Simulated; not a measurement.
Notes on Sc$_{2}$SO$_{2}$

```xyz
10
Lattice="1.7702 3.0660 0.0000 -1.7702 3.0660 0.0000 0.0000 0.0000 12.5929" Properties=species:S:1:pos:R:3 pbc="T T T"
O    -0.0002    2.0441    0.8324
O    -0.0002    4.0880    7.1288
O    -0.0002    2.0441    5.4640
O     0.0000    4.0883   11.7605
S     0.0000    0.0000    3.1482
S     0.0000    0.0000    9.4446
Sc   -0.0002    2.0441   11.2452
Sc   -0.0002    4.0880    4.9487
Sc   -0.0002    2.0441    7.6441
Sc    0.0000    4.0883    1.3477
```

Single point with PBE, no spin polarisation. Cutoff 420 eV, PAW datasets, 8×8×2 Γ-centred k mesh, gaussian filling (width 0.0432 eV).

Q: What is the character of the valence top and the conduction bottom?

A: Within 0.7 eV of the edges, the states project mainly on S p (75 %) and O p (12 %) below the gap and on Sc d (87 %) above it.

Q: Is the cell too large or too small?

A: The pressure is 0.3 GPa (compression positive), so with the atoms held at these fractions the cell is close to zero pressure.

Q: Describe some of the short contacts.

A: O–Sc at 2.11 Å: least valence density 0.49 e/Å³ and ELF 0.17 there. S–Sc at 2.72 Å: least valence density 0.23 e/Å³ and ELF 0.16 there. S–O at 3.09 Å: least valence density 0.13 e/Å³ and ELF 0.10 there, a closed-shell (ionic or weak) contact. These are pseudo-fields; inside the PAW spheres they differ from the all-electron ones.

Q: Which atom feels the largest force, and which way?

A: The largest is on O1 (and as large on other atoms): 0.07 eV/Å, components (0.00, 0.00, -0.07). It makes 104° with the line to a nearest neighbour, Sc10 at 2.11 Å.

Q: Is it stable against the elements?

A: -3.03 eV an atom against the elements' usual phases (free molecules for gases, crystals otherwise, with no correction for O₂ or N₂), so it is bound against them; other compounds may still compete. Relaxing would lower it.

Q: What is the band gap?

A: The gap is 2.01 eV, indirect (the least direct gap found is 2.75 eV). A semilocal functional usually gives too small a gap.

Q: How is the charge shared?

A: Bader charges in e: Sc +1.95, S -1.27, O -1.32. In the mean Sc gives up most and O takes most.

Origin: a database entry at a rescaled volume.

Cost: the run behind this (10 atoms in its input) took 83 s of wall time on one thread (processor not recorded). The program was a development build.
